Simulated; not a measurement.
The system is TiW.

```
W Ti
1.0
     1.59373   -2.25463    0.00000
     1.59373    2.25463    0.00000
     0.00000    0.00000    4.46812
W Ti
1 1
Cartesian
  1.5937 0.0000 2.2341
  0.0000 0.0000 0.0000
```

The cell comes from a database or a generator and needn't be the stable form of this composition.

Base run:

```yaml
Program: an electronic-structure code
Functional: PBEsol
Potentials_or_basis: JTH PAW
Cutoff: "1290 eV (not typed: the program's choice for these potentials)"
k_mesh: 10 × 10 × 6
Occupations: fermi-dirac, width 0.05 eV
Spin: no spin polarisation
```

Its results: band gap on the k mesh none (metal or under the smearing width); pressure -4.8 GPa.

Question: The run is repeated on the same cell with these changes: potentials or basis from JTH PAW to built-in PAW earlier set; cutoff from 1290 eV (not typed: the program's choice for these potentials) to 760 eV (not typed: the program's choice for these potentials); valence electrons from 26 to 40. What comes out?

Answer: Band gap on the k mesh none (metal or under the smearing width); pressure -5.2 GPa.

Caveats: spin-orbit coupling is left out, which moves the levels of the heavy elements; the PAW data sets come from PBE, with cores solved anew for the run's functional, which leaves a small shift of forces and pressure (some runs).

Timing: of two timed runs behind this (PBEsol band structure; inputs of 2 atoms), the shorter took 27 s of wall time and the longer 31 s, on 2 threads of Intel Xeon at 2.5 GHz (Skylake/Cascade Lake). Launch command: `dft run input.yaml --threads 2 --pin off --max-ram 5632MiB --backend cpu --events-out ev --progress --plain --runs-dir out`. The hosts were shared, and the program was a development build.
